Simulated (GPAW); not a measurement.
Wanted: an ASE script for a GPAW 26.7.0 run.

| Quantity | Value |
| --- | --- |
| Task | optical spectrum by the Bethe-Salpeter equation |
| Functional | LDA |
| Potentials or basis | the program's PAW data sets (release 1.2.1) made for this functional |
| Cutoff | 650 eV |
| Basis | pw |
| k mesh | 8 × 8 × 8 |
| Occupations | fermi-dirac, width 0.05 eV |
| Spin | no spin polarisation |
| Valence bands | 2 |
| Conduction bands | 2 |
| Integrate gamma | WS |
| Bse mode | BSE |
| Direction | 0 |
| Response ecut | 30 eV |
| Maxiter | 80 |
| Response k mesh | 8 × 8 × 8 |
| Scissors | 1.18 eV |
| Scissors from | G0W0 less DFT direct gap, same cell and functional |
| Eta | 0.1 eV |
| Response bands | 44 |

The structure of SiC (Moissanite 3C) lies in SiC.xyz:

```xyz
2
Lattice="0.0000000000 2.1790000000 2.1790000000 2.1790000000 0.0000000000 2.1790000000 2.1790000000 2.1790000000 0.0000000000" Properties=species:S:1:pos:R:3 pbc="T T T"
Si     0.0000000000      0.0000000000      0.0000000000
C      3.2685000000      3.2685000000      3.2685000000
```

These files were run (other wordings do the same):

run.py

```python
import numpy as np
from ase.dft.bandgap import bandgap
from ase.io import read, write
from gpaw import GPAW, PW
from gpaw.response.bse import BSE

atoms = read('SiC.xyz')

calc = GPAW(mode=PW(650),
            xc='LDA',
            kpts={'size': (8, 8, 8), 'gamma': True},
            occupations={'name': 'fermi-dirac', 'width': 0.05},
            nbands=11,
            convergence={'density': 1e-06},
            maxiter=80,
            txt='gpaw.txt')
atoms.calc = calc
energy = atoms.get_potential_energy()
calc.write('gs.gpw')
write('result.traj', atoms)
print(f'Energy: {energy:.6f} eV')
print('Fermi level:', round(calc.get_fermi_level(), 4), 'eV')
print(f'Gap: {bandgap(calc)[0]:.4f} eV, direct: {bandgap(calc, direct=True)[0]:.4f} eV')

dense = calc.fixed_density(kpts={'size': (8, 8, 8), 'gamma': True},
                           nbands=50, convergence={'bands': 44},
                           update_fermi_level=True, txt='dense.txt')
dense.write('dense.gpw', mode='all')
gap = bandgap(dense, direct=True)[0]
print(f'Direct gap on the dense mesh: {gap:.4f} eV')

bse = BSE('dense.gpw',
          ecut=30,
          valence_bands=range(2, 4),
          conduction_bands=range(4, 6),
          nbands=44,
          mode='BSE',
          integrate_gamma='WS',
          direction=0,
          txt='bse.txt',
          eshift=1.18)
bse.get_dielectric_function(w_w=np.linspace(0, 12, 241), eta=0.1, filename='bse.csv', write_eig='eig.dat')
_, energies, weights = np.loadtxt('eig.dat', unpack=True)
bright = energies[weights > 1e-3 * weights.max()]
print(f'Lowest exciton {energies.min():.4f} eV, lowest bright one {bright.min():.4f} eV')
```

Potentials or basis: the program's PAW data sets (release 1.2.1) made for this functional, pw.

Run with:

```bash
$ OMP_NUM_THREADS=1 python run.py
```

Results of the run:

The band gap on the k mesh, mean-field level is 1.31 eV, indirect (least direct gap 4.51 eV). The exciton binding energy is 0.25 eV.

Caveat: the band lists can cut through equal levels, which moves peak heights; on so coarse a mesh excitons come out too strongly bound; on this mesh the treatment of q = 0 moves the result by about a tenth of an eV; the long-wavelength limit can be off by a per cent or two; the static dielectric constant lacks the antiresonant part and is too small; spectra need much finer meshes, so this one isn't converged.

Wall time 33 min on 1 thread of Arm Neoverse V1, with other jobs on the host, peak memory 0.5 GiB.
